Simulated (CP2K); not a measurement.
Au:

```
Au
1.0
     2.87792    0.00000    0.00000
     1.43896    2.49236    0.00000
     1.43896    0.83079    2.34982
Au
1
Direct
  0.00000 0.00000 0.00000
```

| Item | Value |
| --- | --- |
| Program | CP2K 2026.2 |
| Task | relaxation of cell and atoms |
| Functional | RPBE |
| Dispersion | D4 |
| Potentials or basis | POTENTIAL_UZH Au GTH-PBE-q11; TZVP-MOLOPT-PBE-GTH basis |
| Density cutoff | 6803 eV |
| k mesh | 11 × 11 × 11 |
| Occupations | fermi-dirac, width 0.05 eV |
| Spin | no spin polarisation |

At the start: pressure 7.5 GPa; volume 16.85 Å³/atom.

How do energy, volume and symmetry change on relaxing?

Over 6 steps the energy falls by 15.4 meV/atom and the volume is 17.56 Å³/atom (+4.2 %); space group Fm-3m (No. 225, to 0.05 Å).

The path:
| step | energy change (eV) | largest force (eV/Å) | volume (Å³) |
| --- | --- | --- | --- |
| 1 | 0.0000 | 0.0000 | 16.85 |
| 2 | -0.0028 | 0.0000 | 16.92 |
| 3 | -0.0154 | 0.0000 | 17.50 |
| 4 | -0.0154 | 0.0000 | 17.56 |
| 5 | -0.0154 | 0.0000 | 17.56 |
| 6 | -0.0154 | 0.0000 | 17.56 |

Final structure:
```cif
data_structure
_symmetry_space_group_name_H-M 'P 1'
_symmetry_Int_Tables_number 1
_cell_length_a 2.9091
_cell_length_b 2.9092
_cell_length_c 2.9092
_cell_angle_alpha 60.473
_cell_angle_beta 60.355
_cell_angle_gamma 60.355
_cell_volume 17.56
loop_
_atom_site_label
_atom_site_type_symbol
_atom_site_fract_x
_atom_site_fract_y
_atom_site_fract_z
_atom_site_occupancy
Au1 Au 0.00000 0.00000 0.00000 1
```

Caveat: with these potentials and basis sets, volumes of gold and of layered tellurides can stand 1.5 % and more from those of plane-wave programs; the potentials were made for another functional, which shifts forces and pressure; the basis of atomic orbitals isn't converged, which shifts pressures, moduli and gaps; the run breaks the cell's symmetry a little; pairwise dispersion overbinds metals, which lowers pressure and volume.

Timing: the RPBE+D4 cell relaxation behind this took 7.5 min of wall time on one thread of Arm Neoverse V2. Command: `OMP_NUM_THREADS=1 cp2k.psmp -i au_vcrelax.inp -o au_vcrelax.out`. The host was shared with other jobs.
